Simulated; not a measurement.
The system is MnSe.

```xyz
2
Lattice="0.0000 2.7343 2.7343 2.7343 0.0000 2.7343 2.7343 2.7343 0.0000" Properties=species:S:1:pos:R:3 pbc="T T T"
Se    2.7343    2.7343    2.7343
Mn    0.0000    0.0000    0.0000
```

The cell is a database's computed one.

Base run:

| Item | Value |
| --- | --- |
| Program | unnamed code |
| Functional | PBEsol |
| Potentials or basis | all-electron LAPW, non-relativistic |
| Cutoff | 231 eV |
| Density cutoff | 925 eV |
| Basis error allowed | 0.001 eV/atom |
| k mesh | 8 × 8 × 8 |
| Occupations | fermi-dirac, width 0.05 eV |
| Spin | collinear spin, ferromagnetic start |
| Starting moments | [0.0, 4.0] μB |

Its results: pressure -5.7 GPa; net moment 4.69 μB per cell; site moments Se +0.13; Mn +4.39 μB.

Q: After a change of settings the same cell gave: pressure -6.2 GPa; net moment 4.69 μB per cell; site moments Se +0.12; Mn +4.40 μB. Which change was it?
A. potentials or basis from all-electron LAPW, non-relativistic to all-electron LAPW, scalar-relativistic
B. functional from PBEsol to r2SCAN; potentials or basis from all-electron LAPW, non-relativistic to all-electron LAPW, scalar-relativistic
C. functional from PBEsol to LDA; potentials or basis from all-electron LAPW, non-relativistic to all-electron LAPW, scalar-relativistic
D. potentials or basis from all-electron LAPW, non-relativistic to all-electron LAPW, scalar-relativistic; hubbard terms from none to Mn d U = 6 eV

A: A.

Caveats: a cell with one magnetic atom can't hold antiferromagnetic order, which such compounds often take; relativity is left out, which matters for the heavier elements (some runs).

Not every run made on this cell is shown here.

Timing: 11 timed runs behind this (inputs of 2 atoms) needed 6 to 26 s of wall time each (median 9.5 s), on 2 threads of various Arm Neoverse and Intel Xeon processors. Among them: PBEsol band structure (5 runs), 6 to 8 s each; LDA band structure, 15 s; r2SCAN band structure, 26 s. The times give a sense of scale, and aren't a controlled comparison. The hosts were shared, so the times are rough. The program was a development build.
